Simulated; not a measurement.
# SF6 (Im-3m): the band gap by level of theory

All numbers come from an electronic-structure code. Calculated for a static, non-magnetic cell.

The cell is SF6 (Im-3m) from a database of computed structures; cell and atoms were relaxed with r2SCAN+rVV10. The symmetry is Im-3m (No. 229, cubic); conventional cell a = 5.704 Å, 13.26 Å³ an atom. S is surrounded by 6 F at 1.57 Å; F is surrounded by 1 S at 1.57 Å.

```xyz
7
Lattice="-2.8521 2.8521 2.8521 2.8521 -2.8521 2.8521 2.8521 2.8521 -2.8521" Properties=species:S:1:pos:R:3 pbc="T T T"
S     0.0000    0.0000    0.0000
F     0.0000    0.0000    4.1314
F     0.0000    0.0000    1.5729
F     1.5729    0.0000    0.0000
F     4.1314    0.0000    0.0000
F     0.0000    4.1314    0.0000
F     0.0000    1.5729    0.0000
```

Gaps on the r2SCAN+rVV10 cell, each the least over its mesh and the special points:
```csv
level,k mesh,gap (eV),kind,edges,least direct gap (eV),rough cost
PBE,6×6×6,6.42,direct,Γ,6.42,8 core-seconds
r2SCAN,6×6×6,7.34,direct,Γ,7.34,11 core-seconds
HSE06,4×4×4,9.08,direct,Γ,9.08,90 core-seconds
PBE0,4×4×4,9.87,direct,Γ,9.87,90 core-seconds
```
PBE: smearing of 0.02 eV; the others have fixed occupations.
Wave cutoffs: 420 eV, 500 eV (r2SCAN).
Costs come from shared machines and give only the order; PBE's includes the band path. The runs had 4 threads of Arm Neoverse V1 (shared host).

The HSE06 gap is direct at Γ: 9.08 eV.

r2SCAN covers 35 % of the step from PBE to HSE06, while HSE06 needs about 8 times r2SCAN's rough cost (on a coarser mesh). All these functionals give a gap of the same kind, direct.

r2SCAN (ground state on 6×6×6): The clamped-ion dielectric constant comes out as 1.78 in all directions. Born charges, averaged over directions: S +4.02, F -0.67 e.
